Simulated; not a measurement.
Crystal: ZrSeS.

```
Zr Se S
1.0
     3.75002    0.00000    0.00000
    -1.87501    3.24762    0.00000
     0.00000    0.00000    6.23482
Zr Se S
1 1 1
Cartesian
  0.0000 0.0000 0.0780
  1.8750 1.0825 4.6972
  0.0000 2.1651 1.4596
```

The cell comes from a database or a generator and needn't be the stable form of this composition.

Base run:

* Program: an electronic-structure code
* Functional: PBEsol
* Potentials or basis: all-electron PAW datasets made for the crystal
* Cutoff: 320 eV
* Density cutoff: 1280 eV
* k mesh: 8 × 8 × 5
* Occupations: fermi-dirac, width 0.05 eV
* Spin: no spin polarisation

Its results: band gap on the k mesh 0.65 eV, indirect (least direct gap 1.22 eV); pressure -2.4 GPa; largest force 0.176 eV/Å.

After a change of settings the same cell gave: band gap on the k mesh 0.57 eV, indirect (least direct gap 1.08 eV); pressure -2.0 GPa; largest force 0.154 eV/Å. Which change was it?
A. functional from PBEsol to r2SCAN; potentials or basis from all-electron PAW datasets made for the crystal to all-electron LAPW, scalar-relativistic; cutoff from 320 eV to 213 eV; density cutoff from 1280 eV to 851 eV
B. functional from PBEsol to LDA; potentials or basis from all-electron PAW datasets made for the crystal to all-electron LAPW, scalar-relativistic; cutoff from 320 eV to 212 eV; density cutoff from 1280 eV to 848 eV
C. potentials or basis from all-electron PAW datasets made for the crystal to all-electron LAPW, scalar-relativistic; cutoff from 320 eV to 213 eV; density cutoff from 1280 eV to 850 eV; hubbard terms from none to Zr d U = 4 eV
D. potentials or basis from all-electron PAW datasets made for the crystal to all-electron LAPW, non-relativistic; cutoff from 320 eV to 213 eV; density cutoff from 1280 eV to 851 eV

D.

Caveats: this functional lacks dispersion, which binds the layers, so the pressure and a relaxed spacing across them are unreliable; relativity is left out, which matters for the heavier elements (some runs).

Not every run made on this cell is shown here.

Timing: 12 timed runs behind this (inputs of 3 atoms) took 15 to 46 s of wall time each (median 21 s), on 2 threads of various AMD EPYC, Arm Neoverse and Intel Xeon processors. Among them: LDA band structure, 15 s; PBEsol band structure (4 runs), 16 to 19 s each; PBEsol single point, 20 s; r2SCAN band structure, 23 s. Launch command of the longest: `dft run input.yaml --threads 2 --pin off --max-ram 8192MiB --backend cpu --events-out ev --progress --plain --runs-dir out`. The times give a sense of scale, and aren't a controlled comparison. The hosts were shared, and the program was a development build.
